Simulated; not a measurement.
Runs of the program on Sn2Pt. It takes space group Fm-3m (No. 225, cubic). Conventional cell: a = 6.425 Å, b = 6.425 Å, c = 6.425 Å, α = 90.00°, β = 90.00°, γ = 90.00°. Around Pt (site symmetry m-3m) lie 8 Sn at 2.78 Å. Sn (site symmetry -43m) is surrounded by 4 Pt at 2.78 Å.

```csv
task,level,cell,k mesh,smearing,gap on the mesh (eV),pressure (GPa),relaxed volume (Å³/atom)
relaxation of cell and atoms,BLYP+D3(BJ),relaxed,7 × 7 × 7,fermi-dirac 0.05 eV,none,0.0,22.92
relaxation of cell and atoms,RPBE+D3(BJ),relaxed,7 × 7 × 7,fermi-dirac 0.05 eV,none,0.0,19.76
relaxation of cell and atoms,revPBE+D3(BJ),relaxed,7 × 7 × 7,fermi-dirac 0.05 eV,none,0.0,(b)
relaxation of cell and atoms,revPBE+D4,relaxed,7 × 7 × 7,fermi-dirac 0.05 eV,none,0.0,(a)
single point,PBE,as given,7 × 7 × 7,gaussian 0.027 eV,none,6.5,-
phonons,LDA,as given,5 × 5 × 5,fermi-dirac 0.05 eV,none,-,-
relaxation of cell and atoms,PBEsol+D4,relaxed,7 × 7 × 7,fermi-dirac 0.05 eV,none,0.0,22.04
single point,PBE,as given,7 × 7 × 7,gaussian 0.028 eV,none,6.5,-
```

Alike in all rows: potentials or basis built-in PAW; no spin polarisation; cutoff (eV) 420.

**Question.** Estimate the missing entries.

**Answer.** (a) 22.55; (b) 22.30.

Caveats: the PAW data sets come from PBE, with cores solved anew for the run's functional, which leaves a small shift of forces and pressure (some runs); the plane-wave basis is chosen anew once the cell has moved, so the energies of steps on either side of that aren't comparable (some runs); pairwise dispersion overbinds metals, which lowers pressure and volume (some runs); the volume moved by -11 % from the deposited cell, more than functionals usually miss (some runs).

A k mesh can miss the band edges, and the runs leave out spin-orbit coupling on Pt, Sn.

A gap of «none» marks a metal or a gap under the smearing width.

Wall time of the runs: PBE single point (2 runs, 3 atoms), 1.4 s each; revPBE+D3(BJ) cell relaxation (3 atoms), 6.2 s; PBEsol+D4 cell relaxation (3 atoms), 6.7 s; LDA phonon run, 7.3 s; RPBE+D3(BJ) cell relaxation (3 atoms), 7.5 s; revPBE+D4 cell relaxation (3 atoms), 8.1 s; BLYP+D3(BJ) cell relaxation (3 atoms), 10 s. They ran on one thread of Intel Xeon at 2.3 GHz. This isn't a like-for-like benchmark. The hosts were shared with other jobs. The program was a development build.
